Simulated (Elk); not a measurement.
## ZnO (P6_3mc): ground state

Method: LDA, all-electron APW+lo in Elk 11.2.3 with local patches, scalar-relativistic.

The species files are Elk's own with the sphere radii set to O 1.46, Zn 1.95 bohr.

Command:

```sh
OMP_NUM_THREADS=2 elk
```

Input:

```
tasks
  0

xctype
  3

rgkmax
  7.5

gmaxvr
  14.0

lmaxapw
  9

lmaxo
  7

lmaxi
  2

nrmtscf
  1.5

lradstp
  4

nempty
  5

epspot
  1e-06

epsengy
  0.0001

maxscl
  150

swidth
  0.001

sppath
  './'

avec
  6.14030221454 0.00000000000 0.00000000000
  -3.07015110728 5.31765770470 0.00000000000
  0.00000000000 0.00000000000 9.83736429450

atoms
  2
  'Zn.in'
  2
  0.333333333333 0.666666666667 0.500000000000   0.000 0.000 0.000
  0.666666666667 0.333333333333 0.000000000000   0.000 0.000 0.000
  'O.in'
  2
  0.666666666667 0.333333333333 0.379010000000   0.000 0.000 0.000
  0.333333333333 0.666666666667 0.879010000000   0.000 0.000 0.000

ngridk
  8 8 4
```

Output:

```
| Elk code version 11.2.3 |

All units are atomic (Hartree, Bohr, etc.)

| Ground-state run starting from atomic densities |

Lattice vectors :
   6.140302215       0.000000000       0.000000000
  -3.070151107       5.317657705       0.000000000
   0.000000000       0.000000000       9.837364295

Reciprocal lattice vectors :
   1.023269717      0.5907850464      -0.000000000
   0.000000000       1.181570093       0.000000000
   0.000000000      -0.000000000      0.6387061736

Unit cell volume      :    321.2098686
Brillouin zone volume :   0.7722372121

Muffin-tin inner radius fraction :   0.1000000000E-01

Nuclei treated as point charges

Species : 1 (Zn)
 parameters loaded from : Zn.in
 name : zinc
 nuclear charge    :   -30.00000000
 electronic charge :    30.00000000
 atomic mass :    119233.3130
 muffin-tin radius :    1.950000000
 number of radial points in muffin-tin :    749
 inner part over the whole radius :   0.9322076519E-02
 number on inner part of muffin-tin    :    529
 approximate nuclear radius :   0.7484757725E-04
 number of mesh points to nuclear radius :    271
 atomic positions (lattice), magnetic fields (Cartesian) :
  1 :   0.00000000  0.00000000  0.00000000    0.00000000  0.00000000  0.00000000
  2 :   0.33333333  0.66666667  0.50000000    0.00000000  0.00000000  0.00000000

Species : 2 (O)
 parameters loaded from : O.in
 name : oxygen
 nuclear charge    :   -8.000000000
 electronic charge :    8.000000000
 atomic mass :    29165.12205
 muffin-tin radius :    1.460000000
 number of radial points in muffin-tin :    449
 inner part over the whole radius :   0.9366456474E-02
 number on inner part of muffin-tin    :    309
 approximate nuclear radius :   0.5115538663E-04
 number of mesh points to nuclear radius :    141
 atomic positions (lattice), magnetic fields (Cartesian) :
  1 :   0.33333333  0.66666667  0.87901000    0.00000000  0.00000000  0.00000000
  2 :   0.00000000  0.00000000  0.37901000    0.00000000  0.00000000  0.00000000

Total number of atoms per unit cell :    4
Total muffin-tin volume :    88.19088112
 ratio of muffin-tin to unit cell volume :   0.2745584421

Spin treatment :
 spin-unpolarised

Number of Bravais lattice symmetries :   24
Number of crystal symmetries         :   12
Crystal has no inversion symmetry
Complex Hermitian eigensolver will be used

k-point grid :      8     8     4
k-point offset :    0.000000000       0.000000000       0.000000000
k-point set is reduced with full crystal symmetry group
Total number of k-points :       40

Muffin-tin radius times maximum |G+k| :    7.500000000
 using average radius
Maximum |G+k| for APW functions       :    4.398826979
Maximum (1/2)|G+k|²                   :    9.674839398
Maximum |G| for potential and density :    14.00000000
Constant for pseudocharge density :    7
 order of it for each species :   14  14
 order of it for pair densities of each species (exact exchange by exxq0 0: 15) :   14   7
Radial integration step length :    4

G-vector grid sizes :     28    28    45
Number of G-vectors :    14917

Maximum angular momentum used for
 APW functions            :    9
 outer part of muffin-tin :    7
 inner part of muffin-tin :    2

Total nuclear charge    :   -76.00000000
Total core charge       :    28.00000000
Total valence charge    :    48.00000000
Total excess charge     :    0.000000000
Total electronic charge :    76.00000000

Effective Wigner radius, rₛ :    1.002987590

Number of empty states         :     20
Total number of valence states :     45
Total number of core states    :     28

Third-order local-orbitals added for an l without core states : T
Total number of local-orbitals :     60

Exchange-correlation functional :      3     0     0
 Perdew-Wang/Ceperley-Alder, Phys. Rev. B 45, 13244 (1992)
 gradient requirement :    0
 local density approximation (LDA)

Smearing type :    3
 Fermi-Dirac
Smearing width :   0.1000000000E-02
Effective electronic temperature (K) :    315.7750248

Mixing type :    3
 Broyden mixing, J. Phys. A: Math. Gen. 17, L317 (1984)

Kohn-Sham potential initialised from atomic data

| Self-consistent loop started |

| Loop number : 1 |

Energies :
 Fermi                       :     0.35936818887172E-01
 sum of occupied eigenvalues :     -2133.0577917118
 electron kinetic            :      3800.3826954338
 core electron kinetic       :      3338.2458332197
 Coulomb                     :     -7382.9845251301
 Coulomb potential           :     -5725.2531219919
 nuclear-nuclear             :     -556.30620488884
 electron-nuclear            :     -7941.3355524075
 Hartree                     :      1114.6572321662
 Madelung                    :     -4520.3579641342
 xc potential                :     -208.18736515366
 exchange                    :     -147.97860066626
 correlation                 :     -6.4952541579982
 electron entropic           :    -0.20706480043673E-11
 total energy                :     -3737.0756845206

Density of states at Fermi energy :   0.1000116793E-06
 (states/Hartree/unit cell)

Estimated indirect band gap :   0.5754226394E-01
 from k-point 1 to k-point 1
Estimated direct band gap   :   0.5754226394E-01
 at k-point 1

Charges :
 core                        :    28.00000000
 valence                     :    48.00000000
 interstitial                :    5.929589925
 muffin-tins (core leakage)
  species : 1 (Zn)
   atom 1                    :    27.86369472     (  0.1249759176E-02)
   atom 2                    :    27.86369472     (  0.1249759176E-02)
  species : 2 (O)
   atom 1                    :    7.171510317     ( -0.2564689936E-06)
   atom 2                    :    7.171510317     ( -0.2564689936E-06)
 total in muffin-tins        :    70.07041008
 total calculated charge     :    75.99719898
 total charge                :    76.00000000
 error                       :   0.2801020951E-02

[... loops left out ...]

| Loop number : 16 |

Energies :
 Fermi                       :     0.15788604803717
 sum of occupied eigenvalues :     -2126.9870831790
 electron kinetic            :      3800.0817245190
 core electron kinetic       :      3338.3731698121
 Coulomb                     :     -7382.5510281633
 Coulomb potential           :     -5723.0993164813
 nuclear-nuclear             :     -556.30620488884
 electron-nuclear            :     -7942.5313682672
 Hartree                     :      1116.2865449927
 Madelung                    :     -4521.0013699227
 xc potential                :     -203.96949121672
 exchange                    :     -147.62848808038
 correlation                 :     -6.4770623066644
 electron entropic           :    -0.44099544579031E-09
 total energy                :     -3736.5748540318

Density of states at Fermi energy :   0.2979958874E-04
 (states/Hartree/unit cell)

Estimated indirect band gap :   0.2715677114E-01
 from k-point 1 to k-point 1
Estimated direct band gap   :   0.2715677114E-01
 at k-point 1

Charges :
 core                        :    28.00000000
 valence                     :    48.00000000
 interstitial                :    6.567429227
 muffin-tins (core leakage)
  species : 1 (Zn)
   atom 1                    :    28.05196482     (  0.1212923358E-02)
   atom 2                    :    28.05196482     (  0.1212923358E-02)
  species : 2 (O)
   atom 1                    :    6.664320563     ( -0.2504234509E-06)
   atom 2                    :    6.664320563     ( -0.2504234509E-06)
 total in muffin-tins        :    69.43257077
 total calculated charge     :    75.99730623
 total charge                :    76.00000000
 error                       :   0.2693771020E-02

| Self-consistent loop stopped |

Warning : core states of species 1 leak from the muffin-tin :   0.1212923358E-02

Wrote STATE.OUT
```

Self-consistency was reached.

It took 41 s on 2 threads of Intel(R) Xeon(R) 6975P-C (Granite Rapids), on a shared host, peak memory 0.11 GiB.
